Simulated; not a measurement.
## TiNi under changes of volume

One of the cells (13.073 Å³/atom); the others are scaled copies at fixed shape and fractional positions:

```xyz
2
Lattice="2.9680 0.0000 0.0000 0.0000 2.9680 0.0000 0.0000 0.0000 2.9680" Properties=species:S:1:pos:R:3 pbc="T T T"
Ni    0.0000    0.0000    0.0000
Ti    1.4840    1.4840    1.4840
```

The cell comes from a database or a generator and needn't be the stable form of this composition.

| Item | Value |
| --- | --- |
| Program | unnamed code |
| Functional | PBE0 |
| Potentials or basis | built-in PAW |
| Cutoff | 420 eV (not typed: the program's choice for these potentials) |
| k mesh | 6 × 6 × 6 |
| Occupations | fermi-dirac, width 0.05 eV |
| Spin | collinear spin, ferromagnetic start |
| Starting moments | [1.0, 1.0] μB |

```tsv
volume (Å³/atom)	energy over the lowest point (meV/atom)	pressure (GPa)	moment (μB per cell)
12.539	38.45	12.4	0.93
12.806	?	?	?
13.073	3.57	4.1	1.07
13.340	0.00	0.3	1.07
13.606	2.30	-3.1	1.07
```

**Question.** What does the run at 12.806 Å³/atom give?

**Answer.** Energy over the lowest point 21.58 meV/atom; pressure 7.9 GPa; moment 0.95 μB per cell.

The energies don't lie on one smooth curve, so no fit is given. The run at 12.806 Å³/atom lies farthest off, from a change of basis, grid or state.

Energies are extrapolated to zero smearing.

Caveats: the magnetic or orbital state may not be the lowest; the PAW data sets come from PBE, with cores solved anew for the run's functional, which leaves a small shift of forces and pressure; the thresholds are loose for stress.

Run times: 5 timed runs behind this (PBE0 single point; inputs of 2 atoms) needed 53 s to 2.4 min of wall time each (median 1.9 min), on one NVIDIA H100 GPU, with 2 threads of AMD EPYC 7R13 (Zen 3). The hosts were shared with other jobs. The program was a development build.
